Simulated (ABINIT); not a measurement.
Here is an ABINIT 10.8.3 (patched build) calculation.

Contents of run.abi:

```
ndtset 7
scalecart1 3*0.9795861087
scalecart2 3*0.9864848297
scalecart3 3*0.9932883884
scalecart4 3*1.0000000000
scalecart5 3*1.0066227096
scalecart6 3*1.0131594038
scalecart7 3*1.0196128224

pp_dirpath "./"
pseudos "Ba.GGA_PBE-JTH.xml, Fe.GGA_PBE-JTH.xml, O.GGA_PBE-JTH.xml"

acell 4.02 4.02 4.02 Angstrom
rprim
     1.0000000000     0.0000000000     0.0000000000
     0.0000000000     1.0000000000     0.0000000000
     0.0000000000     0.0000000000     1.0000000000
ntypat 3
znucl 56 26 8
natom 5
typat 1 2 3 3 3
xred
     0.0000000000     0.0000000000     0.0000000000
     0.5000000000     0.5000000000     0.5000000000
     0.5000000000     0.0000000000     0.5000000000
     0.0000000000     0.5000000000     0.5000000000
     0.5000000000     0.5000000000     0.0000000000

ecut 26.0
pawecutdg 48.0
pawxcdev 0

kptopt 1
ngkpt 7 7 7
nshiftk 1
shiftk 0.0 0.0 0.0

ixc -116133

nband 28
occopt 3
tsmear 0.00183747

nsppol 2
spinat
     0.0000000000     0.0000000000     0.0000000000
     0.0000000000     0.0000000000     3.0000000000
     0.0000000000     0.0000000000     0.0000000000
     0.0000000000     0.0000000000     0.0000000000
     0.0000000000     0.0000000000     0.0000000000

nstep 100
tolvrs 1.0e-9

iomode 3
prtwf 0
prtden 0
prteig 0
prtebands 0
enunit 2
```

Potentials or basis: JTH PAW PBE v2.0.

The run is started by

```console
$ mpirun --bind-to none -np 4 abinit run.abi > log 2>&1
```

(1) What does it give for the equilibrium volume?

(2) Estimate the bulk modulus.

Results:

(1) 11.94 Å³/atom (rough: see the caveat).

(2) 157 GPa (rough).

Caveat: this set's barium file shifts pressures by 1.5 GPa and gaps by 0.1 eV against other sets; pressures at fixed basis lie under the slope of the energies; the minimum lies near or beyond the end of the volumes run; the PAW data sets were made with another functional, which shifts forces and pressure a little.

The PBEsol equation of state behind this (5 atoms in its input) needed 10 min of wall time on 4 MPI ranks of Intel Xeon Platinum 8488C (Sapphire Rapids). The host was shared with other jobs, which can slow a run.
